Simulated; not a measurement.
**Zn: the effect of functional**

Crystal: Zn.

```
Zn
1.0
    -1.58968    1.58968    1.58968
     1.58968   -1.58968    1.58968
     1.58968    1.58968   -1.58968
Zn
1
Direct
  0.00000 0.00000 0.00000
```

This isn't the form of Zn at room conditions, which is hcp.

The cell isn't the ideal one: volume scaled by 1.04.

Alike in all runs:

- Program: an electronic-structure code
- Task: single point
- Potentials or basis: all-electron LAPW, scalar-relativistic
- Cutoff: 245 eV (chosen from the basis error)
- Basis error allowed: 0.001 eV/atom
- k mesh: 12 × 12 × 12
- Occupations: fermi-dirac, width 0.05 eV
- Spin: no spin polarisation

| functional | pressure (GPa) |
| --- | --- |
| LDA | ? |
| PBEsol | -7.0 |
| r2SCAN | -6.9 |

Problem. What does the run with functional LDA give?

Solution. Pressure -9.8 GPa.

Wall-clock times: PBEsol single point, 4 s; LDA single point, 4.1 s; r2SCAN single point, 5.5 s. They ran on one thread of Arm Neoverse V1. The times give a sense of scale, and aren't a controlled comparison. The hosts were shared, and the program was a development build.
